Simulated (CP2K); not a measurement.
**InGaP2 under changes of volume**

One of the cells (23.615 Å³/atom); the others are scaled copies at fixed shape and fractional positions:

```xyz
4
Lattice="4.0547 0.0000 0.0000 -2.0274 3.5115 0.0000 -2.0274 -1.1705 6.6343" Properties=species:S:1:pos:R:3 pbc="T T T"
In    2.0274    1.1705    3.3123
Ga    0.0000    2.3410    6.6300
P     2.0274    1.1705    0.7306
P     0.0000    2.3410    4.2544
```

The cell comes from a database or a generator and needn't be the stable form of this composition.

```yaml
Program: CP2K 2026.2
Functional: PBE
Potentials_or_basis: POTENTIAL_UZH In GTH-PBE-q13, Ga GTH-PBE-q13, P GTH-PBE-q5; TZVP-MOLOPT-PBE-GTH basis
Density_cutoff: 6123 eV
k_mesh: 8 × 8 × 8
Occupations: fermi-dirac, width 0.05 eV
Spin: no spin polarisation
```

```csv
volume (Å³/atom),energy over the lowest point (meV/atom),pressure (GPa),gap on the mesh (eV)
22.198,25.74,5.5,0.86
22.671,12.30,3.7,0.74
23.143,?,?,?
23.615,0.00,0.6,0.52
24.088,1.04,-0.7,0.42
24.560,4.84,-1.8,0.31
25.032,11.84,-2.9,0.21
```

Question: What does the run at 23.143 Å³/atom give?

Answer: Energy over the lowest point 3.90 meV/atom; pressure 2.1 GPa; gap on the mesh 0.63 eV.

Worked out: A Birch-Murnaghan fit of order 3 (a polynomial in V^(-2/3)) to the other rows has its minimum at 23.79 Å³/atom with B0 = V·E''(V) = 66 GPa and B' = 6.2 at fixed shape and positions, which overstates the stiffness. It gives 3.88 meV/atom at 23.143 Å³/atom, against the run's 3.90, and -dE/dV = 2.0 GPa, against 2.1. A straight line through the other rows of the gap, of slope -5.39 eV per unit of ln V (its deformation potential), gives 0.63 eV, against the run's 0.63.

Energies are extrapolated to zero smearing.

Caveats: spin-orbit coupling is left out, which moves the levels of the heavy elements; the basis of atomic orbitals isn't converged, which shifts pressures, moduli and gaps.

A mesh can miss the band edges.

Cost: 7 timed runs behind this (PBE single point; inputs of 4 atoms) took 40 to 53 s of wall time each (median 41 s), on 3 MPI ranks of Intel Xeon 6975P-C (Granite Rapids). Launch command: `OMP_NUM_THREADS=1 mpirun -n 3 cp2k.psmp -i ingap2_eos.inp -o ingap2_eos.out`. The hosts were shared with other jobs, which can slow a run.
